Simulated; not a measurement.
Density of states of ZrCo$_{3}$B$_{2}$ (P6/mmm, a = 4.795 Å, b = 4.795 Å, c = 3.022 Å, α = 90.00°, β = 90.00°, γ = 120.00°), in states per eV and primitive cell, averaged over bins of 0.3 eV. The calculation used DFT PBEsol, scalar-relativistic, plane waves, PAW.

Settings: cutoff 420 eV, Γ-centred mesh 12×12×12 on the computed 6-atom cell, Gaussian smearing of 0.10 eV; no spin polarisation.

The cell is relaxed at this level. The states (both spins) are summed by tetrahedra on a 18×18×18 mesh at the self-consistent density. Energies are bin centres; the table starts no lower than −8 eV and ends at 6 eV, or lower where the solved bands end.

It is a metal at this level.

```csv
E − E_F (eV),total,Co 3d,Zr 4d,B 2p,B 2s
-7.90,1.72,0.37,0.17,0.17,0.83
-7.60,1.84,0.62,0.14,0.13,0.85
-7.30,0.75,0.28,0.05,0.08,0.28
-7.00,0.45,0.12,0.03,0.12,0.11
-6.70,0.51,0.12,0.04,0.18,0.07
-6.40,0.63,0.15,0.05,0.25,0.06
-6.10,1.26,0.32,0.10,0.55,0.07
-5.80,1.67,0.46,0.12,0.73,0.08
-5.50,2.06,0.66,0.15,0.87,0.10
-5.20,2.49,1.01,0.15,0.95,0.09
-4.90,3.66,1.73,0.18,1.31,0.12
-4.60,3.92,2.01,0.21,1.19,0.15
-4.30,3.23,1.84,0.20,0.80,0.12
-4.00,4.95,2.88,0.37,1.14,0.18
-3.70,7.36,4.60,0.58,1.74,0.16
-3.40,7.51,4.77,0.95,1.39,0.08
-3.10,7.22,5.01,0.83,1.00,0.04
-2.80,6.77,5.15,0.55,0.83,0.02
-2.50,5.08,4.11,0.36,0.37,0.01
-2.20,5.81,4.52,0.67,0.19,0.01
-1.90,6.55,5.02,0.83,0.23,0.01
-1.60,7.67,5.81,0.99,0.37,0.02
-1.30,8.24,7.07,0.47,0.42,0.04
-1.00,8.55,7.72,0.31,0.31,0.03
-0.70,8.23,7.36,0.32,0.32,0.04
-0.40,3.89,3.16,0.26,0.27,0.04
-0.10,3.11,1.98,0.56,0.37,0.04
0.20,3.02,1.61,0.86,0.34,0.06
0.50,3.22,1.84,0.82,0.36,0.06
0.80,3.44,1.98,0.87,0.36,0.02
1.10,6.08,3.23,1.62,0.81,0.04
1.40,4.30,2.16,1.10,0.72,0.06
1.70,2.13,0.79,0.65,0.49,0.08
2.00,2.05,0.63,0.77,0.47,0.08
2.30,1.67,0.47,0.75,0.32,0.07
2.60,1.41,0.38,0.71,0.23,0.06
2.90,1.60,0.40,0.85,0.25,0.06
3.20,2.69,0.62,1.47,0.43,0.09
3.50,2.40,0.46,1.35,0.44,0.10
3.80,4.28,0.73,2.26,1.02,0.13
4.10,2.35,0.34,1.24,0.60,0.08
4.40,1.35,0.22,0.51,0.36,0.18
4.70,1.22,0.26,0.27,0.29,0.33
5.00,4.22,0.67,1.17,1.14,0.96
5.30,3.55,0.47,1.07,1.23,0.52
5.60,2.64,0.33,0.70,1.07,0.31
```

The columns after the total are the main Löwdin projections on the occupied valence shells of the potentials; 4 others are left out. The rest of the total lies in those, in shells that are empty in the free atom, which aren't projected, and between the atoms.

A ferromagnetic start lost its moments in a first run, so spin was left out; other magnetic orders weren't tried.

Time and hardware: 4 timed runs behind this (inputs of 2 to 12 atoms) took 0.59 s to 2.2 min of wall time each, on 1 to 8 threads of Arm Neoverse V1 (where recorded). Among them: PBEsol single point, 2.2 min on one thread. Launch command of the longest: `dft run input.yaml --threads 1 --pin off --max-ram 2560MiB --backend cpu --events-out ev --progress --plain --runs-dir out`. Some hosts were shared, so the times are rough. The program was a development build.
